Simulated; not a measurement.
## BiRh: frozen-core PAW against all-electron methods

```xyz
4
Lattice="4.0940 0.0000 0.0000 -2.0470 3.5455 0.0000 0.0000 0.0000 5.6630" Properties=species:S:1:pos:R:3 pbc="T T T"
Bi    0.0000    2.3637    1.4158
Bi    2.0470    1.1818    4.2473
Rh    0.0000    0.0000    0.0000
Rh    0.0000    0.0000    2.8315
```

Atoms are numbered in the order listed.

The geometry is COD entry 9008914, unchecked; take it as a test cell.

No spin–orbit coupling, which matters for the heavy atoms here.

Levels of theory: DFT, PBE, PAW with the program's default frozen-core files, scalar-relativistic; DFT, PBE, all-electron PAW with datasets made for the crystal, scalar-relativistic; DFT, PBE, all-electron LAPW, scalar-relativistic.

For PAW: a Γ-centred 12×12×7 k mesh, Fermi–Dirac smearing of 0.03 eV, cutoff 420 eV, no spin polarisation. The crystal-made all-electron datasets (AE datasets) take a cutoff of 280 eV at this cell. LAPW targets a basis error of 1 meV/atom. The runs share mesh, smearing and spin set-up. Plane-wave (PAW) pressures include the program's estimate of the Pulay term.

Stress and pressure are positive in compression.

Spin–orbit coupling is left out, which moves gradients at and beside heavy atoms by some per cent and at worst by a factor of two.

In a metal, gradients converge slowly with the k mesh: the values move by tens of per cent from one mesh to another, at times in sign, so only the comparison on one mesh counts.

Levels count from the Fermi level.

```
                             quantity     PAW  AE datasets    LAPW
                       pressure (GPa)    6.30         6.31    6.31
                      stress xx (GPa)    6.55         6.56    6.56
                      stress zz (GPa)    5.80         5.80    5.80
       highest filled level at H (eV)  -0.592       -0.591  -0.591
         lowest empty level at H (eV)   4.915        4.915   4.915
       highest filled level at M (eV)  -0.960       -0.959  -0.959
         lowest empty level at M (eV)   0.074        0.074   0.074
       highest filled level at L (eV)  -1.509       -1.509  -1.509
         lowest empty level at L (eV)   1.521        1.522   1.522
field gradient Vzz at Bi1 (10²¹ V/m²)   18.96        19.03       –
field gradient Vzz at Rh3 (10²¹ V/m²)       ?            ?       –
```

(1) What belongs in the row "field gradient Vzz at Rh3 (10²¹ V/m²)", column "PAW"?

(2) Give the missing entry: row "field gradient Vzz at Rh3 (10²¹ V/m²)", column "AE datasets".

Answers

(1) -2.87.

(2) -2.95.

Cost: 3 timed runs behind this (inputs of 4 atoms) needed 25 s to 1.9 min of wall time each, on one thread (processor not recorded). Launch command: `dft run input.yaml --threads 1 --pin off --max-ram 3072MiB --backend cpu --events-out ev --progress --plain --runs-dir out`. The program was a development build.
